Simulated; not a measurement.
The system is Cu3N.

```
CELL_PARAMETERS angstrom
3.80700 0.00000 0.00000
0.00000 3.80700 0.00000
0.00000 0.00000 3.80700
ATOMIC_POSITIONS crystal
Cu 0.00000 0.00000 0.50000
Cu 0.00000 0.50000 0.00000
Cu 0.50000 0.00000 0.00000
N 0.00000 0.00000 0.00000
```

Base run:

- Program: an electronic-structure code
- Functional: PBEsol0
- Potentials or basis: built-in PAW
- Cutoff: 420 eV (not typed: the program's choice for these potentials)
- k mesh: 4 × 4 × 4
- Occupations: fermi-dirac, width 0.05 eV
- Spin: no spin polarisation

Its results: band gap on the k mesh 1.56 eV, indirect (least direct gap 2.31 eV); pressure -2.8 GPa.

Question: After a change of settings the same cell gave: band gap on the k mesh 7.30 eV, indirect (least direct gap 8.36 eV); pressure 14.3 GPa. Which change was it?
A. functional from PBEsol0 to HF
B. functional from PBEsol0 to r2SCANh; cutoff from 420 eV (not typed: the program's choice for these potentials) to 500 eV (not typed: the program's choice for these potentials)
C. functional from PBEsol0 to HSEsol
D. functional from PBEsol0 to HSE06

Answer: A.

Caveats: the PAW data sets come from PBE, with cores solved anew for the run's functional, which leaves a small shift of forces and pressure; the thresholds are loose for stress.

Runs at the PBE level aren't shown here.

Wall times with 4 atoms in the input: HF band structure, 6.7 min; HSE06 band structure, 7.8 min; HSEsol band structure, 9 min; r2SCANh band structure, 9.4 min; PBEsol0 band structure, 10 min. They ran on 2 threads of Intel Xeon at 2.5 GHz (Skylake/Cascade Lake). This isn't a like-for-like benchmark. The hosts were shared, so the times are rough. The program was a development build.
